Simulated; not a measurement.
NaRuO$_{2}$: all-electron results

```xyz
4
Lattice="1.5092 0.8713 5.4976 -1.5092 0.8713 5.4976 0.0000 -1.7427 5.4976" Properties=species:S:1:pos:R:3 pbc="T T T"
Na    0.0000    0.0000    0.0000
Ru    0.0000    0.0000    8.2464
O     0.0000    0.0000    3.8758
O     0.0000    0.0000   12.6171
```

Atom numbers follow the list: Na1, Ru2, O3, O4.

The cell is COD entry 4343904, as deposited and not checked against the literature; nothing was relaxed.

Spin polarisation is left out, and whether a magnetic state lies lower isn't shown here.

Levels of theory: DFT, PBE, all-electron LAPW, scalar-relativistic; DFT, PBE, PAW with the program's default frozen-core files, scalar-relativistic.

For LAPW: a Γ-centred 16×16×16 k mesh, Fermi–Dirac smearing of 0.03 eV, basis error target 1 meV/atom, no spin polarisation. PAW takes a cutoff of 420 eV at this cell. The runs share mesh, smearing and spin set-up. Values come from LAPW unless marked.

```
Pressure at this cell                                                                                                  : 48.0 kbar
Band gap                                                                                                               : none: with an odd electron count and no spin polarisation the bands can't all be full, a metal in this set-up (spin order or a larger cell could open a gap)
Stress xx, yy, zz (compression positive)                                                                               : 4.91, 4.91, 4.57 GPa
Largest force                                                                                                          : 0.858 eV/Å on O3
Density of states at the Fermi level (0.2 eV bin)                                                                      : 6.93 states/eV per cell
Löwdin charges (with 0.12 e of the cell spilling out of the atomic basis, so their sizes and signs hang on that basis) : Na1 0.74, Ru2 0.95, O3 -0.78 e
Bader charges (from the PAW run)                                                                                       : Na1 +0.86, Ru2 +1.36, O3 -1.11 e
Volume per atom                                                                                                        : 73.2 bohr³
```

Of two timed runs behind this (inputs of 4 atoms), the shorter took 47 s of wall time and the longer 4.1 min, on one thread (processor not recorded). The program was a development build.
